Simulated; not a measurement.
**RbAu: pressure against volume**

An exercise on one series of results from a longer session: the logs are not shown, and one member is left open.

Method: DFT PBE, scalar-relativistic.

1 further run of the same task is left out (it didn't finish).

## The starting structure

It takes space group Pm-3m (No. 221, cubic). The conventional cell has a = 4.098 Å, b = 4.098 Å, c = 4.098 Å, α = 90.00°, β = 90.00°, γ = 90.00°. Rb (site symmetry m-3m) is surrounded by 8 Au at 3.55 Å. Au (site symmetry m-3m) has 8 Rb at 3.55 Å as nearest neighbours.

As a file:

```xyz
2
Lattice="4.0980 0.0000 0.0000 0.0000 4.0980 0.0000 0.0000 0.0000 4.0980" Properties=species:S:1:pos:R:3 pbc="T T T"
Rb    2.0490    2.0490    2.0490
Au    0.0000    0.0000    0.0000
```

The cell is a measured one (Crystallography Open Database entry 1517938); the temperature and pressure of the measurement aren't taken into account, and nothing was relaxed.

Atoms are numbered in the order of the input: Rb1, Au2.

The first run:

Contents of input.yaml:

```yaml
crystal:
  lattice:
    - [4.0150555104, 0.0, 0.0]
    - [0.0, 4.0150555104, 0.0]
    - [0.0, 0.0, 4.0150555104]
  atoms:
    - { symbol: Rb, position: [0.5, 0.5, 0.5] }
    - { symbol: Au, position: [0.0, 0.0, 0.0] }
kpoints:
  mp_grid: { grid: [9, 9, 9] }
scf:
  occupations: { method: fermi_dirac, width: 0.05 }
hamiltonian:
  xc: pbe
  pseudopotentials: { kind: all_electron, lapw: { basis_error: 0.001 } }
output:
  forces: true
  stress: true
  eigenvalues: true
```

On the command line:

```console
dft run input.yaml --threads 1 --pin off --max-ram 2048MiB --backend cpu --events-out ev --progress --plain --runs-dir out
```

Among the steps run: Volume × 0.9405, LAPW; Volume × 0.9405, PAW; Volume × 0.9405, crystal datasets; Volume × 0.97, LAPW; Volume × 0.97, PAW; Volume × 1.03, LAPW; Volume × 1.03, PAW; Volume × 1.06, LAPW; Volume × 1.06, PAW; Volume × 1.06, crystal datasets.

One of the session's tables, all rows but one given; the rest of the session is left out.

It belongs to the step «The equation of state». 

```
          method  volume (Å³/atom)  pressure (GPa)  gap on the k mesh (eV)
            LAPW            32.363            2.18                    0.74
            LAPW            33.378               ?                       ?
            LAPW            34.410            1.00                    0.81
            LAPW            35.442            0.54                    0.85
            LAPW            36.475            0.15                    0.88
             PAW            32.363            2.19                    0.74
             PAW            33.378            1.55                    0.77
             PAW            34.410            1.00                    0.81
             PAW            35.442            0.54                    0.85
             PAW            36.475            0.15                    0.88
crystal datasets            32.363            2.18                    0.74
crystal datasets            34.410            1.00                    0.81
crystal datasets            36.475            0.15                    0.88
```

Estimate the missing values for LAPW, 33.378.

**Answer.** pressure (GPa): 1.55; gap on the k mesh (eV): 0.78.

To keep in mind: Warnings in the runs' records: gradients without spin orbit, crystal datasets made.

Cost: 13 timed runs behind this (inputs of 2 atoms) needed 3.2 to 13 s of wall time each (median 7.1 s), on one thread of Arm Neoverse V2. The hosts were shared with other jobs. The program was a development build.
